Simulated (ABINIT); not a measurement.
Crystal: InRh.

```
In Rh
1.0
     3.19600    0.00000    0.00000
     0.00000    3.19600    0.00000
     0.00000    0.00000    3.19600
In Rh
1 1
Direct
  0.50000 0.50000 0.50000
  0.00000 0.00000 0.00000
```

Base run:

* Program: ABINIT 10.8.3 (patched build)
* Functional: r2SCAN
* Potentials or basis: JTH PAW PBE v2.0
* Cutoff: 707 eV
* k mesh: 8 × 8 × 8
* Occupations: fermi-dirac, width 0.05 eV
* Spin: no spin polarisation

Its results: band gap on the k mesh none (metal or under the smearing width); pressure 1.2 GPa.

The run is repeated on the same cell with these changes: functional from r2SCAN to SCAN. What comes out?

Band gap on the k mesh none (metal or under the smearing width); pressure -0.7 GPa.

Caveats: the PAW data sets were made with another functional, which shifts forces and pressure a little; spin-orbit coupling is left out, which moves the levels of the heavy elements.

Wall time of the runs with 2 atoms in the input: r2SCAN band structure, 3.5 min; SCAN band structure, 3.6 min. They ran on one thread of Arm Neoverse V1. Launch command: `abinit run.abi > log 2>&1`. This isn't a like-for-like benchmark. The hosts were shared with other jobs.
